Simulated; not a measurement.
Input and command of a calculation (plane waves; scalar-relativistic PAW potentials unless the input names others):

```yaml
crystal:
  lattice:
    - [5.7203118071, 0.0, 0.0]
    - [-2.8601559036, 4.9539353425, 0.0]
    - [0.0, 0.0, 3.8918646638]
  atoms:
    - { symbol: Co, position: [0.0, 0.5, 0.0] }
    - { symbol: Co, position: [0.5, 0.5, 0.0] }
    - { symbol: Co, position: [0.5, 0.0, 0.0] }
    - { symbol: Sn, position: [0.6666666667, 0.3333333333, 0.5] }
    - { symbol: Sn, position: [0.3333333333, 0.6666666667, 0.5] }
    - { symbol: Sn, position: [0.0, 0.0, 0.0] }
basis:
  ecutwfc: 420
kpoints:
  mp_grid: { grid: [12, 11, 13] }
hamiltonian:
  xc: pbe
scf:
  occupations: { method: gaussian, width: 0.15 }
  max_iter: 80
output:
  forces: true
  eigenvalues: true
  stress: true
```

```bash
dft run input.yaml --threads 2 --pin off --max-ram 5120MiB --backend cpu --events-out ev --progress --plain --runs-dir out
```

Abridged log:
```
Warning: crystal.symmetry: narrowed to the stabiliser of the k-point mesh — unitary ops 24 → 4; excluded 20 operations that carry a point of the 12×11×13 mesh (shift [0, 0, 0]) off the mesh (the run samples exactly the mesh kpoints.mp_grid names, as under crystal.symmetry.detect: false, and its converged state has the mesh's symmetry, not the crystal's; ε∞, the Born charges and the force constants of a linear response (`dielectric:` by the response, `phonons.method: dfpt`) are averaged over those of the crystal's operations that the state keeps within a tolerance, where `mesh_tensors`, `unaver ...
Pseudopotentials: kind: paw
Pseudopotential: Co, paw, valence charge 17, recommended cutoff 420 eV (normal)
Pseudopotential: Sn, paw, valence charge 14, recommended cutoff 420 eV (normal)
Functional definition: PBE
Crystal: 6 atoms, lattice volume = 110.288 Å³
Basis set: ecut = 420 eV, 2173 PW (Γ), exchange–correlation on 80×80×54 points (8 copies of the dense FFT grid, shifted against one another)
Bands: 56, of which v1, the nominal top of the filled ones, is band 47 counted from 1 (46 counted from 0)
Symmetry: 4 space group operations
k-points: 469 of 1716
Initial density: superposition of atomic densities (neutral atoms: chi_scale 0, normalization atom), corrected by the library's trained network
Initial wavefunctions: pseudopotential atomic-orbital guess
Functional: x = pbe(κ = 0.804, μ = 0.21951497), c = pbe(β = 0.06672455)
SCF iter   1: F=—  HF=-33450.600927 eV  |F-HF|=—  |Δ(HF+E_count)|=         —  Δρ=5.39e-3  dr2=3.06e-2  ethr=1.77e-3  ⟨swp⟩=6.5  Hψ=102152  notcnv=0  defer=1
SCF iter   2: F=—  HF=-33450.599522 eV  |F-HF|=—  |Δ(HF+E_count)|=   1.40e-3  Δρ=1.56e-3  dr2=4.67e-3  ethr=3.29e-5  ⟨swp⟩=1.3  Hψ=30673  notcnv=0  defer=1
SCF iter   3: F=—  HF=-33450.599263 eV  |F-HF|=—  |Δ(HF+E_count)|=   2.59e-4  Δρ=6.91e-4  dr2=1.06e-3  ethr=5.02e-6  ⟨swp⟩=1.1  Hψ=25524  notcnv=0  defer=1
SCF iter   4: F=—  HF=-33450.599154 eV  |F-HF|=—  |Δ(HF+E_count)|=   1.10e-4  Δρ=1.33e-4  dr2=2.62e-5  ethr=1.14e-6  ⟨swp⟩=1.9  Hψ=28040  notcnv=0  defer=1
SCF iter   5: F=—  HF=-33450.599117 eV  |F-HF|=—  |Δ(HF+E_count)|=   3.66e-5  Δρ=4.26e-5  dr2=1.71e-6  ethr=2.82e-8  ⟨swp⟩=2.2  Hψ=40568  notcnv=0  defer=1
SCF iter   6: F=—  HF=-33450.599117 eV  |F-HF|=—  |Δ(HF+E_count)|=   3.41e-7  Δρ=1.76e-5  dr2=3.74e-7  ethr=1.84e-9  ⟨swp⟩=2.0  Hψ=36979  notcnv=0  defer=1
SCF iter   7: F=-33450.599117 eV  HF=-33450.599117 eV  |F-HF|=1.84e-8  |Δ(HF+E_count)|=   6.11e-8  Δρ=5.19e-6  dr2=2.51e-8  ethr=1.08e-10  ⟨swp⟩=9.4  Hψ=113178  notcnv=0
SCF 1 converged in 7 iterations: F = -33450.599117 eV  dr2 = 2.51e-8
SCF converged after 7 iterations
Free energy (F): -33450.599117 eV
Harris-Foulkes:  -33450.599117 eV  (|F-HF|=1.84e-8)
Internal energy: -33450.547138 eV  (E = F + TS)
E sigma→0 (E₀):  -33450.573127 eV
Entropy (-TS):   -0.051979 eV (-8.663 meV/atom)
Fermi energy:    13.350798 eV
--- Forces (eV/Å), atoms counted from 1 ---
  atom   1  Co     0.00000000     0.00000000     0.00000000
  atom   2  Co     0.00000000     0.00000000     0.00000000
  atom   3  Co     0.00000000     0.00000000     0.00000000
  atom   4  Sn    -0.00003315    -0.00001987     0.00000000
  atom   5  Sn     0.00003315     0.00001987     0.00000000
  atom   6  Sn     0.00000000     0.00000000     0.00000000
--- Stress (GPa, compression-positive) ---
      -11.485222       0.000149       0.000000
        0.000149     -11.485440       0.000000
        0.000000       0.000000       8.934720
  P = ⅓ Tr σ = -4.6786 GPa (-46.786 kbar)
```

One setting here is unusual or wrong in general: a mesh that breaks the symmetry (kpoints.mp_grid.grid: [12, 12, 12] → [12, 11, 13]). For this cell it did little harm to the result: the run converged in 7 SCF iterations (reference: 7) with an energy at zero smearing 0.09 meV/atom below the reference's, pressure -4.68 GPa, largest force 0.000 eV/Å, no gap on the mesh. The program drops the symmetry operations that the mesh breaks, which leaves more k-points to solve, 469 here. A reference run from the same start on usual settings converged with pressure -4.67 GPa, largest force 0.000 eV/Å, no gap on the mesh.

It took 2.6 min on 2 threads of Intel(R) Xeon(R) Processor @ 2.50GHz (Skylake/Cascade Lake) (shared host), peak memory 1.9 GiB.